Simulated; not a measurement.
# YCuTe2 (P3m1): equation of state

Aim: energy against volume of YCuTe2 in PBE, for its equilibrium volume and stiffness.

Program: an electronic-structure code. These are calculated values, not measurements. Logs are shortened: lines on timing, memory, paths and dates and some standing lists are left out, and cuts for length are marked.

## 1. The structure

The structure is trigonal, space group P3m1 (No. 156). Conventional cell: a = 4.358 Å, b = 4.358 Å, c = 6.901 Å, α = 90.00°, β = 90.00°, γ = 120.00°. Te (site symmetry 3m) is surrounded by 3 Cu at 2.61 Å. Te (site symmetry 3m) is surrounded by 1 Cu at 2.62 Å. Around Y (site symmetry 3m) lie 6 Te at 3.03 to 3.15 Å. Cu (site symmetry 3m) is surrounded by 4 Te at 2.61 to 2.62 Å.

The cell comes from a database or a generator and needn't be the stable form of this composition.

## 2. Single point, PBE, 26.67 Å³/atom (volume scaled by 0.94)

File input.yaml:

```yaml
crystal:
  lattice:
    - [4.2692359152, 0.0, 0.0]
    - [-2.1346179577, 3.6972667574, 0.0]
    - [0.0, 0.0, 6.7597015363]
  atoms:
    - { symbol: Te, position: [0.6666666667, 0.3333333333, 0.264974] }
    - { symbol: Te, position: [0.3333333333, 0.6666666667, 0.745139] }
    - { symbol: "Y", position: [0.0, 0.0, 0.990561] }
    - { symbol: Cu, position: [0.3333333333, 0.6666666667, 0.365326] }
hamiltonian:
  xc: pbe
  pseudopotentials: { kind: paw }
kpoints:
  mp_grid: { grid: [7, 7, 4] }
scf:
  occupations: { method: fermi_dirac, width: 0.05 }
output:
  forces: true
  stress: true
  eigenvalues: true
  write_density: true
  write_potential: true
  elf: true
  volumetric_format: npy
```

Potentials or basis: built-in PAW.

Run with:

```console
$ dft run input.yaml --threads 2 --pin off --max-ram 5120MiB --backend cpu --events-out ev --progress --plain --runs-dir out
```

Standard output:

```text
Warning: RAYON_NUM_THREADS=2 ignored (pool sized by the plan → 2); use --threads N
Engine: dft, x86_64-unknown-linux-gnu
Pseudopotentials: kind: paw
Pseudopotential: Te, paw, valence charge 16, recommended cutoff 420 eV (normal), Te.paw
Pseudopotential: Y, paw, valence charge 11, recommended cutoff 420 eV (normal), Y.paw
Pseudopotential: Cu, paw, valence charge 19, recommended cutoff 420 eV (normal), Cu.paw
Functional definition: PBE
  parameter kappa = 0.804
  parameter beta = 0.06672455060314922
  exchange = pbe_x(kappa = kappa, mu = beta*pi^2/3)
  correlation = pbe_c(beta = beta)
Crystal: 4 atoms, lattice volume = 106.699 Å³
Basis set: ecut = 420 eV, 2069 PW (Γ), exchange–correlation on 60×60×96 points (8 copies of the dense FFT grid, shifted against one another)
Bands: 38, of which v1, the nominal top of the filled ones, is band 31 counted from 1 (30 counted from 0)
Symmetry: 6 space group operations
Space group: P3m1 (ITA 156), of the structure as read, at distance tolerance 4.7e-5 Å
k-points: 28 of 196 (time reversal used)
Non-local potential: Te, projectors of the file, l = 0: 2, l = 1: 2, l = 2: 2, l = 3: 2
Non-local potential: Y, projectors of the file, l = 0: 3, l = 1: 2, l = 2: 2, l = 3: 1
Non-local potential: Cu, projectors of the file, l = 0: 3, l = 1: 2, l = 2: 3, l = 3: 1
PAW form: soft (Blöchl's): semilocal exchange-correlation on the pseudo side does not see the compensation charge
PAW one-centre angular grid: Te, 590 points (default); XC on 64 Gauss nodes
PAW one-centre angular grid: Y, 590 points (default); XC on 64 Gauss nodes
PAW one-centre angular grid: Cu, 590 points (default); XC on 64 Gauss nodes
Initial density: superposition of atomic densities (neutral atoms: chi_scale 0, normalization atom), corrected by the library's trained network
Initial wavefunctions: pseudopotential atomic-orbital guess
Functional: x = pbe(κ = 0.804, μ = 0.2195149727645171), c = pbe(β = 0.06672455060314922)
SCF iter   1: F=—  HF=-24437.252417 eV  |F-HF|=—  |Δ(HF+E_count)|=         —  Δρ=9.97e-4  dr2=8.03e-4  ethr=1.77e-3  ⟨swp⟩=6.5  Hψ=4328  notcnv=0
preconditioner: auto → Resta (q_TF=auto, 2.492 Å⁻¹)  ε∞=7.2  [insulator: Δε(μ)=0.525 eV  Ē_g=7.360 eV  σ=0.050 eV  W_gap=0.99  n_scr=22 (ndim 8)  ℏωp=18.3 eV  f_vac=0.049  D(μ)=0.01/eV (n_scr^D=0)  ε∞_Penn≈7.2]
SCF iter   2: F=—  HF=-24437.252842 eV  |F-HF|=—  |Δ(HF+E_count)|=   4.25e-4  Δρ=5.92e-4  dr2=2.56e-4  ethr=1.30e-6  ⟨swp⟩=3.2  Hψ=2362  notcnv=0  defer=2
SCF iter   3: F=—  HF=-24437.253072 eV  |F-HF|=—  |Δ(HF+E_count)|=   2.30e-4  Δρ=1.44e-4  dr2=2.45e-5  ethr=4.12e-7  ⟨swp⟩=2.0  Hψ=1471  notcnv=0  defer=2
SCF iter   4: F=—  HF=-24437.253080 eV  |F-HF|=—  |Δ(HF+E_count)|=   8.47e-6  Δρ=1.52e-4  dr2=1.63e-5  ethr=3.95e-8  ⟨swp⟩=2.9  Hψ=1900  notcnv=0  defer=2
SCF iter   5: F=—  HF=-24437.253081 eV  |F-HF|=—  |Δ(HF+E_count)|=   1.04e-6  Δρ=1.18e-4  dr2=1.09e-5  ethr=2.63e-8  ⟨swp⟩=2.0  Hψ=1904  notcnv=0  defer=2
SCF iter   6: F=—  HF=-24437.253079 eV  |F-HF|=—  |Δ(HF+E_count)|=   1.82e-6  Δρ=2.33e-5  dr2=7.40e-7  ethr=1.76e-8  ⟨swp⟩=2.0  Hψ=1308  notcnv=0  defer=2
SCF iter   7: F=—  HF=-24437.253080 eV  |F-HF|=—  |Δ(HF+E_count)|=   1.65e-7  Δρ=1.45e-5  dr2=2.12e-7  ethr=1.19e-9  ⟨swp⟩=2.0  Hψ=1359  notcnv=0  defer=2
SCF iter   8: F=-24437.253080 eV  HF=-24437.253080 eV  |F-HF|=9.75e-10  |Δ(HF+E_count)|=   2.22e-8  Δρ=1.18e-6  dr2=2.75e-9  ethr=1.61e-10  ⟨swp⟩=13.0  Hψ=7001  notcnv=0
SCF 1 converged in 8 iterations: F = -24437.253080 eV  dr2 = 2.75e-9
SCF converged after 8 iterations
Free energy (F): -24437.253080 eV
Harris-Foulkes:  -24437.253080 eV  (|F-HF|=9.75e-10)
Internal energy: -24437.252905 eV  (E = F + TS)
E sigma→0 (E₀):  -24437.252992 eV
Entropy (-TS):   -0.000174 eV (-0.044 meV/atom)
Fermi energy:    10.684187 eV
--- Per-component energies (eV) ---
  E_band       = -1066.391237
  E_kinetic    = 970.501232
  E_local      = -9152.330900  (includes V_loc(G=0)·N_el)
  E_nonlocal   = -172.795732
  E_hartree    = 4546.158942
  E_xc         = -513.012574
  E_vxc        = -525.146636  (∫ρ·V_xc dr)
  E_paw        = -13820.724313  (= ΣΔE_a)
  E_vpaw       = -1278.936670  (= ΣTr[D̂ρ^β])
  E_aug_tail   = -0.000084  (compensation charges beyond the density's cutoff)
  E_ewald      = -6295.049477
  E_smearing   = -0.000174  (= −TS)
  E_closure    = -0.000000  (closes the sum)
  Σ components = -24437.253080   (vs F -24437.253080, Δ=0.00e0)
--- Forces (eV/Å), atoms counted from 1 ---
  atom   1  Te    -0.00000000     0.00000000     0.16977039
  atom   2  Te     0.00000000    -0.00000000    -0.27177702
  atom   3  Y      0.00000000    -0.00000000     0.17993431
  atom   4  Cu    -0.00000000    -0.00000000    -0.07797003
  max |Σ_I F_I| component: 4.23e-5 eV/Å
--- Stress (GPa, compression-positive) ---
        4.268492       0.000000       0.000000
        0.000000       4.268492      -0.000000
        0.000000      -0.000000       4.283184
  P = ⅓ Tr σ = 4.2734 GPa (42.734 kbar)
--- Band table (eV; the first three rows and the last of 28) ---
  k-point 0: bands = ["-102.1552", "-59.5612", "-59.5612", "-59.5229", "-32.6691", "-26.6501", "-26.6501", "-26.5989", "-26.5989", "-26.5821", "-25.8324", "-25.8196", "-25.8196", "-25.7777", "-25.7777", "-12.7399", "-12.6454", "-12.6454", "-2.0508", "-0.3925", "5.1944", "6.3234", "6.3234", "7.1797", "7.5059", "7.5059", "8.5647", "8.5647", "10.4454", "10.4454", "10.4492", "11.7905", "11.9138", "11.9138", "12.0298", "13.3896", "13.3896", "14.1284"]
  k-point 1: bands = ["-102.1552", "-59.5613", "-59.5613", "-59.5229", "-32.6691", "-26.6501", "-26.6501", "-26.5989", "-26.5989", "-26.5821", "-25.8324", "-25.8196", "-25.8196", "-25.7777", "-25.7777", "-12.7402", "-12.6454", "-12.6454", "-1.9683", "-0.5514", "5.5586", "6.3214", "6.3214", "7.1418", "7.4933", "7.4933", "8.6933", "8.6933", "9.4968", "10.1543", "10.1543", "11.7379", "11.8833", "11.8833", "12.8213", "13.8676", "13.8676", "14.7717"]
  k-point 2: bands = ["-102.1553", "-59.5613", "-59.5613", "-59.5229", "-32.6691", "-26.6501", "-26.6501", "-26.5989", "-26.5989", "-26.5821", "-25.8324", "-25.8196", "-25.8196", "-25.7777", "-25.7777", "-12.7404", "-12.6454", "-12.6454", "-1.8673", "-0.7243", "6.0571", "6.3195", "6.3195", "7.0272", "7.4813", "7.4813", "8.7744", "8.8684", "8.8684", "9.8461", "9.8461", "11.7140", "11.8528", "11.8528", "13.3430", "14.5242", "14.5242", "15.4022"]
  k-point 27: bands = ["-102.1553", "-59.5613", "-59.5613", "-59.5229", "-32.6646", "-26.6495", "-26.6489", "-26.5993", "-26.5988", "-26.5809", "-25.8314", "-25.8201", "-25.8188", "-25.7767", "-25.7762", "-12.7347", "-12.7068", "-12.7018", "-1.1299", "-0.1822", "4.7897", "5.8639", "6.4219", "6.8628", "7.3525", "7.4627", "7.6301", "7.8747", "8.3257", "8.6325", "8.9577", "11.8738", "12.4037", "13.1551", "13.8188", "14.8593", "15.2186", "15.6709"]
```

rho_z.tsv:

```text
# z_ang	rho[e/angstrom^3]
# format = dft-planar-average/11
# lattice	4.269235915	0.000000000	0.000000000
# lattice	-2.134617958	3.697266757	0.000000000
# lattice	0.000000000	0.000000000	6.759701536
# sites	4
# site	52	2.134617958	1.232422252	1.791145155
# site	52	-0.000000000	2.464844505	5.036917243
# site	39	-0.000000000	-0.000000000	6.695896713
# site	29	-0.000000000	2.464844505	2.469494723
0.000000	5.086860e-1
0.140827	4.882902e-1
0.281654	4.426847e-1
0.422481	3.749190e-1
0.563308	3.042882e-1
0.704136	2.531532e-1
[... 40 lines left out ...]
6.478047	4.936619e-1
6.618874	5.104787e-1
```

Wall time 5.7 s (2 threads of Intel Xeon at 2.80GHz (Skylake/Cascade Lake), shared host); peak memory 0.49 GiB.

What came out:

```yaml
Free_energy: -24437.2531 eV
Pressure: 4.3 GPa
Largest_force: 0.272 eV/Å
Band_gap_on_the_k_mesh: 0.52 eV, indirect (least direct gap 1.34 eV)
```

Caveat: odd divisions of the mesh miss points on the zone boundary, where band edges often lie, so the gap on the mesh can be too wide; spin-orbit coupling is left out, which moves the levels of the heavy elements.

## 3. Single point, PBE, 27.24 Å³/atom (volume scaled by 0.96)

input.yaml: that of step 2 with these lines changed.

```diff
@@ -2,5 +2,5 @@
   lattice:
-    - [4.2692359152, 0.0, 0.0]
-    - [-2.1346179577, 3.6972667574, 0.0]
-    - [0.0, 0.0, 6.7597015363]
+    - [4.2993019475, 0.0, 0.0]
+    - [-2.1496509738, 3.7233047051, 0.0]
+    - [0.0, 0.0, 6.8073066367]
   atoms:
@@ -21,5 +21 @@
   eigenvalues: true
-  write_density: true
-  write_potential: true
-  elf: true
-  volumetric_format: npy
```

Potentials or basis: built-in PAW.

Run with:

```console
$ dft run input.yaml --threads 2 --pin off --max-ram 5120MiB --backend cpu --events-out ev --progress --plain --runs-dir out
```

Wall time 4.4 s (2 threads of Intel Xeon at 2.80GHz (Skylake/Cascade Lake), shared host); peak memory 0.47 GiB.

It converged, with:

| Property | Result |
| --- | --- |
| Free energy | -24437.3031 eV |
| Pressure | 2.8 GPa |
| Largest force | 0.181 eV/Å |
| Band gap on the k mesh | 0.56 eV, indirect (least direct gap 1.33 eV) |

Caveat: odd divisions of the mesh miss points on the zone boundary, where band edges often lie, so the gap on the mesh can be too wide; spin-orbit coupling is left out, which moves the levels of the heavy elements.

## 4. Single point, PBE, 27.81 Å³/atom (volume scaled by 0.98)

input.yaml: that of step 3 with these lines changed.

```diff
@@ -2,5 +2,5 @@
   lattice:
-    - [4.2993019475, 0.0, 0.0]
-    - [-2.1496509738, 3.7233047051, 0.0]
-    - [0.0, 0.0, 6.8073066367]
+    - [4.3289532427, 0.0, 0.0]
+    - [-2.1644766214, 3.74898348, 0.0]
+    - [0.0, 0.0, 6.8542550626]
   atoms:
```

Run with:

```console
$ dft run input.yaml --threads 2 --pin off --max-ram 5120MiB --backend cpu --events-out ev --progress --plain --runs-dir out
```

Wall time 4.2 s (2 threads of Intel Xeon at 2.80GHz (Skylake/Cascade Lake), shared host); peak memory 0.48 GiB.

It converged, with:

| Quantity | Value |
| --- | --- |
| Free energy | -24437.3334 eV |
| Pressure | 1.5 GPa |
| Largest force | 0.095 eV/Å |
| Band gap on the k mesh | 0.59 eV, indirect (least direct gap 1.30 eV) |

Caveat: odd divisions of the mesh miss points on the zone boundary, where band edges often lie, so the gap on the mesh can be too wide; spin-orbit coupling is left out, which moves the levels of the heavy elements.

## 5. Single point, PBE, 28.38 Å³/atom

input.yaml: that of step 4 with these lines changed.

```diff
@@ -2,5 +2,5 @@
   lattice:
-    - [4.3289532427, 0.0, 0.0]
-    - [-2.1644766214, 3.74898348, 0.0]
-    - [0.0, 0.0, 6.8542550626]
+    - [4.3582038141, 0.0, 0.0]
+    - [-2.1791019071, 3.7743152179, 0.0]
+    - [0.0, 0.0, 6.9005690017]
   atoms:
```

Run with:

```console
$ dft run input.yaml --threads 2 --pin off --max-ram 5120MiB --backend cpu --events-out ev --progress --plain --runs-dir out
```

Run time: 5.1 s. Hardware: 2 threads of Intel Xeon at 2.80GHz (Skylake/Cascade Lake), shared host; peak memory 0.49 GiB.

Results (log left out):

| Item | Value |
| --- | --- |
| Free energy | -24437.3462 eV |
| Pressure | 0.3 GPa |
| Largest force | 0.045 eV/Å |
| Band gap on the k mesh | 0.63 eV, indirect (least direct gap 1.26 eV) |

Caveat: odd divisions of the mesh miss points on the zone boundary, where band edges often lie, so the gap on the mesh can be too wide; spin-orbit coupling is left out, which moves the levels of the heavy elements.

## 6. Single point, PBE, 28.94 Å³/atom (volume scaled by 1.02)

input.yaml: that of step 5 with these lines changed.

```diff
@@ -2,5 +2,5 @@
   lattice:
-    - [4.3582038141, 0.0, 0.0]
-    - [-2.1791019071, 3.7743152179, 0.0]
-    - [0.0, 0.0, 6.9005690017]
+    - [4.3870669322, 0.0, 0.0]
+    - [-2.1935334661, 3.7993114114, 0.0]
+    - [0.0, 0.0, 6.946269466]
   atoms:
@@ -21 +21,5 @@
   eigenvalues: true
+  write_density: true
+  write_potential: true
+  elf: true
+  volumetric_format: npy
```

Potentials or basis: built-in PAW.

Run with:

```console
$ dft run input.yaml --threads 2 --pin off --max-ram 5120MiB --backend cpu --events-out ev --progress --plain --runs-dir out
```

Wall time 6.1 s (2 threads of Intel Xeon at 2.80GHz (Skylake/Cascade Lake), shared host); peak memory 0.5 GiB.

Results (log left out):

```
Free energy            : -24437.3431 eV
Pressure               : -0.7 GPa
Largest force          : 0.064 eV/Å
Band gap on the k mesh : 0.66 eV, indirect (least direct gap 1.21 eV)
```

Caveat: odd divisions of the mesh miss points on the zone boundary, where band edges often lie, so the gap on the mesh can be too wide; spin-orbit coupling is left out, which moves the levels of the heavy elements.

## 7. Single point, PBE, 29.51 Å³/atom (volume scaled by 1.04)

input.yaml: that of step 6 with these lines changed.

```diff
@@ -2,5 +2,5 @@
   lattice:
-    - [4.3870669322, 0.0, 0.0]
-    - [-2.1935334661, 3.7993114114, 0.0]
-    - [0.0, 0.0, 6.946269466]
+    - [4.415555178, 0.0, 0.0]
+    - [-2.2077775891, 3.823982956, 0.0]
+    - [0.0, 0.0, 6.9913763758]
   atoms:
@@ -21,5 +21 @@
   eigenvalues: true
-  write_density: true
-  write_potential: true
-  elf: true
-  volumetric_format: npy
```

Run with:

```console
$ dft run input.yaml --threads 2 --pin off --max-ram 5120MiB --backend cpu --events-out ev --progress --plain --runs-dir out
```

Wall time 5.4 s (2 threads of Intel Xeon at 2.80GHz (Skylake/Cascade Lake), shared host); peak memory 0.49 GiB.

The run converged. Its results:

| Quantity | Value |
| --- | --- |
| Free energy | -24437.3257 eV |
| Pressure | -1.7 GPa |
| Largest force | 0.138 eV/Å |
| Band gap on the k mesh | 0.69 eV, indirect (least direct gap 1.15 eV) |

Caveat: odd divisions of the mesh miss points on the zone boundary, where band edges often lie, so the gap on the mesh can be too wide; spin-orbit coupling is left out, which moves the levels of the heavy elements.

## 8. Single point, PBE, 30.08 Å³/atom (volume scaled by 1.06)

input.yaml: that of step 7 with these lines changed.

```diff
@@ -2,5 +2,5 @@
   lattice:
-    - [4.415555178, 0.0, 0.0]
-    - [-2.2077775891, 3.823982956, 0.0]
-    - [0.0, 0.0, 6.9913763758]
+    - [4.4436804916, 0.0, 0.0]
+    - [-2.2218402458, 3.848340192, 0.0]
+    - [0.0, 0.0, 7.0359086361]
   atoms:
@@ -21 +21,5 @@
   eigenvalues: true
+  write_density: true
+  write_potential: true
+  elf: true
+  volumetric_format: npy
```

Run with:

```console
$ dft run input.yaml --threads 2 --pin off --max-ram 5120MiB --backend cpu --events-out ev --progress --plain --runs-dir out
```

Run time: 6.1 s. Hardware: 2 threads of Intel Xeon at 2.80GHz (Skylake/Cascade Lake), shared host; peak memory 0.5 GiB.

The run converged. Its results:

- Free energy: -24437.2956 eV
- Pressure: -2.5 GPa
- Largest force: 0.207 eV/Å
- Band gap on the k mesh: 0.72 eV, indirect (least direct gap 1.10 eV)

Caveat: odd divisions of the mesh miss points on the zone boundary, where band edges often lie, so the gap on the mesh can be too wide; spin-orbit coupling is left out, which moves the levels of the heavy elements.

## 9. Equation of state, PBE

Potentials or basis: built-in PAW.

No new run: the results of the series are fitted here.

What came out:

```yaml
Equilibrium_volume: 28.54 Å³/atom
Bulk_modulus_at_fixed_shape_and_positions: 54 GPa
Pressure_derivative_of_the_bulk_modulus: 4.4
```

Energy against volume, from the lowest point:
```tsv
volume (Å³/atom)	energy (meV/atom)
26.675	23.27
27.242	10.77
27.810	3.18
28.377	0.00
28.945	0.78
29.512	5.11
30.080	12.63
```

Caveat: the cell was scaled at fixed shape and fractional positions, which overstates the stiffness of a crystal with free parameters, most of all of layers and chains.
